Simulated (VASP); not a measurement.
# PbI₂: convergence, cohesive energy

PbI₂, P-3m1 (no. 164), 3 atoms in the cell. R2SCAN; PAW potentials Pb_d, I (PBE set). VASP 6.6.1.

Wanted: cohesive energy within 0.01 eV/atom.

Starting geometry: cell relaxed first with the same functional; k-point spacing (1/Å): 0.3.

The series start from Cutoff ENCUT (eV): 310; box of the atom (Å): 12; SIGMA of the atom: 0.002; ALGO of the atom: All; k spacing (1/Å): 0.3; SIGMA of the crystal: 0.05; PREC: Accurate; LASPH: .TRUE.. Each series keeps the choices made before it, and each single choice may use up half of a tolerance. Times cover all steps of a run.

## Cutoff ENCUT (eV)

| Cutoff ENCUT (eV) | Cohesive energy (eV/atom) |
|---|---|
| 190 | 2.547 |
| 240 | 2.536 |
| 280 | 2.535 |
| 310 | 2.535 |
| 360 | 2.535 |
| 430 (reference) | 2.535 |

## Box of the atom (Å)

| Box of the atom (Å) | Cohesive energy (eV/atom) |
|---|---|
| 6 | 2.669 |
| 8 | 2.550 |
| 10 | 2.537 |
| 12 | 2.536 |
| 15 (reference) | 2.535 |

## SIGMA of the atom

| SIGMA of the atom | Cohesive energy (eV/atom) |
|---|---|
| 0.2 | 2.674 |
| 0.1 | 2.537 |
| 0.05 | 2.537 |
| 0.01 | 2.537 |
| 0.002 (reference) | 2.537 |

## Question

The rows run from the loosest to the tightest. For each series: choose the loosest value from which every tighter one stays within half of the tolerance.

## Answer

- Cutoff ENCUT (eV): 240
- box of the atom (Å): 10
- SIGMA of the atom: 0.1

## All choices together

| Input | Cohesive energy (eV/atom) |
|---|---|
| program defaults with spin kept, a smaller box and a coarser mesh (naive) | 2.706 |
| chosen settings | 2.537 |
| reference settings throughout | 2.535 |

The chosen settings stay within the tolerance of the reference run, but the reference itself isn't shown to be converged in: k spacing (1/Å), SIGMA of the crystal.

## The input

INCAR.step1:
```
PREC = Accurate
ENCUT = 240
EDIFF = 1E-6
ISMEAR = 0
SIGMA = 0.1
LREAL = False
LASPH = True
ALGO = All
NELM = 300
LWAVE = False
LCHARG = False
METAGGA = R2SCAN
LMIXTAU = True
ISYM = 0
ISPIN = 2
MAGMOM = 2
ISEARCH = 1
LMAXMIX = 4
NBANDS = 13
```

INCAR.step2, as INCAR.step1 but for:
```
- MAGMOM = 2
- NBANDS = 13
+ MAGMOM = 1
+ NBANDS = 10
```

INCAR.step3:
```
PREC = Accurate
ENCUT = 240
EDIFF = 1E-6
ISMEAR = 0
SIGMA = 0.05
LREAL = False
LASPH = True
ALGO = Normal
NELM = 120
LWAVE = False
LCHARG = False
METAGGA = R2SCAN
LMIXTAU = True
KPAR = 4
```

KPOINTS.step1:
```
Automatic mesh
0
Gamma
  1 1 1
  0 0 0
```

KPOINTS.step3:
```
Automatic mesh
0
Gamma
  6 6 3
  0 0 0
```

POSCAR.step1:
```
Pb
1.0
   10.0000000000      0.0000000000      0.0000000000
    0.0000000000     10.4000000000      0.0000000000
    0.0000000000      0.0000000000     10.8000000000
Pb
1
Direct
    0.5000000000      0.5000000000      0.5000000000
```

POSCAR.step2:
```
I
1.0
   10.0000000000      0.0000000000      0.0000000000
    0.0000000000     10.4000000000      0.0000000000
    0.0000000000      0.0000000000     10.8000000000
I
1
Direct
    0.5000000000      0.5000000000      0.5000000000
```

POSCAR.step3:
```
PbI2
1.0
    4.6159693688      0.0000000000      0.0000000000
   -2.3079846844      3.9975467364      0.0000000000
    0.0000000000      0.0000000000      7.2400403438
Pb I
1 2
Direct
    0.0000000000      0.0000000000      0.0000000000
    0.6666666667      0.3333333333      0.7421965387
    0.3333333333      0.6666666667      0.2578034613
```

Commands (each step's output is kept before the next begins):
```
cat potpaw_PBE.64/Pb_d/POTCAR > POTCAR
cp INCAR.step1 INCAR
cp KPOINTS.step1 KPOINTS
cp POSCAR.step1 POSCAR
mpirun -np 4 vasp_gam > vasp.out
cat potpaw_PBE.64/I/POTCAR > POTCAR
rm WAVECAR CHG
cp INCAR.step2 INCAR
cp POSCAR.step2 POSCAR
mpirun -np 4 vasp_gam > vasp.out
cat potpaw_PBE.64/Pb_d/POTCAR potpaw_PBE.64/I/POTCAR > POTCAR
rm WAVECAR CHG
cp INCAR.step3 INCAR
cp KPOINTS.step3 KPOINTS
cp POSCAR.step3 POSCAR
mpirun -np 4 vasp_std > vasp.out
```

Limits: Spin-orbit coupling, left out here, lowers the free atoms of heavy p elements, by some tenths of an eV to about one.

The chosen input took VASP 6.6.1 128 s on 4 cores (AMD EPYC 7R13 (Zen 3)), a shared host.

## An input that fails: atoms smeared 0.5 eV wide and run with ALGO = Normal

It runs to its end, but against the unchanged starting input it is off by 0.027 eV/atom in the cohesive energy.

Changes against the starting input:
```
(steps 1 and 2)
- SIGMA = 0.002
- ALGO = All
- ISYM = 0
- ISEARCH = 1
+ SIGMA = 0.5
+ ALGO = Normal
+ ISYM = 2
```
